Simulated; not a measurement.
Collinear states of RuPbO₃

These are results of an electronic-structure code, DFT PBE, scalar-relativistic, plane waves, PAW, not measurements.

```yaml
crystal:
  lattice:
    - [4.00014, 0.00000, 0.00000]
    - [0.00000, 4.00014, 0.00000]
    - [0.00000, 0.00000, 4.00014]
  atoms:
    - { symbol: Ru, position: [0.00000, 0.00000, 0.00000] }
    - { symbol: Pb, position: [0.50000, 0.50000, 0.50000] }
    - { symbol: O, position: [0.00000, 0.00000, 0.50000] }
    - { symbol: O, position: [0.00000, 0.50000, 0.00000] }
    - { symbol: O, position: [0.50000, 0.00000, 0.00000] }
```

```
plane-wave cutoff                               : 420 eV
Γ-centred k-mesh                                : 10×10×10
occupation rule                                 : Gaussian smearing, 0.1 eV
list of starting moments (μB, in atom order)    : 1 0 0 0 0
check for lower electronic states after the SCF : off
```

All runs keep this geometry, which isn't relaxed for the lowest state (largest force there 0.000 eV/Å, pressure -1.9 GPa) and needn't be a stable compound; relaxing each order can shift differences of a few meV. A propagation vector, in units of the reciprocal vectors, doubles the cell, which takes an equally dense mesh. The large starts are 2.5 0 0 0 0 μB. The small starts are 0.5 0 0 0 0 μB. Site moments are spin moments in atom-centred spheres that scale with the neighbour distance. The states are those that the runs reached from these starts; a lower one can exist.

Problem. Starts tried: no spin; ferromagnetic; large parallel starting moments; antiferromagnetic, doubled cell, propagation vector (0, 0, 1/2); antiferromagnetic, doubled cell, propagation vector (0, 1/2, 1/2); antiferromagnetic, doubled cell, propagation vector (1/2, 1/2, 1/2); small parallel starting moments. Which state comes out lowest, and what are the moments?

Solution. The lowest state is ferromagnetic, reached from the start “ferromagnetic” and the start “large parallel starting moments” and the start “small parallel starting moments”, with site moments (μB) Ru +0.88, O +0.13 (×3).

```tsv
start	ends	energy above lowest (meV/atom)	site moments (μB)	gap on mesh (eV)	P (GPa)
no spin	non-magnetic	19.0	none over 0.05	metal	-2.9
ferromagnetic	ferromagnetic	0.00	Ru +0.88, O +0.13 (×3)	metal	-1.9
large parallel starting moments	ferromagnetic	0.00	Ru +0.88, O +0.13 (×3)	metal	-1.9
antiferromagnetic, doubled cell, propagation vector (0, 0, 1/2)	antiferromagnetic	9.40	Ru +0.85, O +0.14 (×2), Ru -0.85, O -0.14 (×2)	metal	-1.7
antiferromagnetic, doubled cell, propagation vector (0, 1/2, 1/2)	antiferromagnetic	12.2	Ru +0.74, O +0.14, Ru -0.74, O -0.14	metal	-2.0
antiferromagnetic, doubled cell, propagation vector (1/2, 1/2, 1/2)	antiferromagnetic	14.3	Ru +0.55, Ru -0.55	metal	-2.4
small parallel starting moments	ferromagnetic	0.00	Ru +0.88, O +0.13 (×3)	metal	-1.9
```

Symmetry holds off the tilts and polar distortions that many cubic perovskites undergo.

Cost: 7 runs of about 2.8 core-minutes in all, on Intel Xeon (Ice Lake) (shared hosts).